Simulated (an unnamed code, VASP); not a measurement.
## TiH2 in VASP and in the unnamed code

```
CELL_PARAMETERS angstrom
-1.59650 1.59650 2.13350
1.59650 -1.59650 2.13350
1.59650 1.59650 -2.13350
ATOMIC_POSITIONS crystal
Ti 0.00000 0.00000 0.00000
H 0.25000 0.75000 0.50000
H 0.75000 0.25000 0.50000
```

Alike in both runs: task single point; functional PBEsol; dispersion D4; k mesh 12 × 12 × 12; occupations methfessel-paxton of order 1, width 0.1 eV; no spin polarisation; Hubbard terms Ti d U = 6.0 eV.

|  | VASP | unnamed code |
| --- | --- | --- |
| version | VASP 6.6.1 | unnamed code |
| potentials or method | VASP PAW PBE potentials, release 64 (Ti_sv, H) | unnamed-code PAW |
| plane-wave cutoff (eV) | 520 | 420 |
| valence electrons in the cell | 14 | 14 |

The unnamed code gave:

```
gap on the k mesh at the Fermi level (eV)       : none
pressure (GPa)                                  : 1.9
largest component of the traceless stress (GPa) : 7.02
dispersion energy (meV/atom)                    : -97.6
```

Task: Estimate VASP's values.

Result: gap on the k mesh at the Fermi level (eV): none; pressure (GPa): 3.7; largest component of the traceless stress (GPa): 4.47; dispersion energy (meV/atom): -97.5.

The programs project onto different local orbitals, so the same U acts differently. A gap of «none» marks a metal or a gap that the smearing closes.

Caveats: U without spin polarisation on a metal has little footing; pairwise dispersion overbinds metals, which lowers pressure and volume; the U is typed as a test and isn't derived for this compound; the PAW data sets were made with another functional, which shifts forces and pressure a little (VASP); the PAW data sets come from PBE, with cores solved anew for the run's functional, which leaves a small shift of forces and pressure (unnamed code).

Cost of the runs:

|  | VASP | unnamed code |
| --- | --- | --- |
| wall time | not given | 3.8 s |
| run on | 1 core | 2 threads |
| processor | Intel Xeon Platinum 8488C (Sapphire Rapids) | Intel Xeon Platinum 8488C (Sapphire Rapids) |
| launch command | `mpirun -np 1 vasp_std > vasp.out` | `dft run input.yaml --threads 2 --pin off --max-ram 5120MiB --backend cpu --events-out ev --progress --plain --runs-dir out` |

Each run was timed once on a host shared with other jobs, which can slow it. A time includes anything else that the run computed. The unnamed code was a development build.
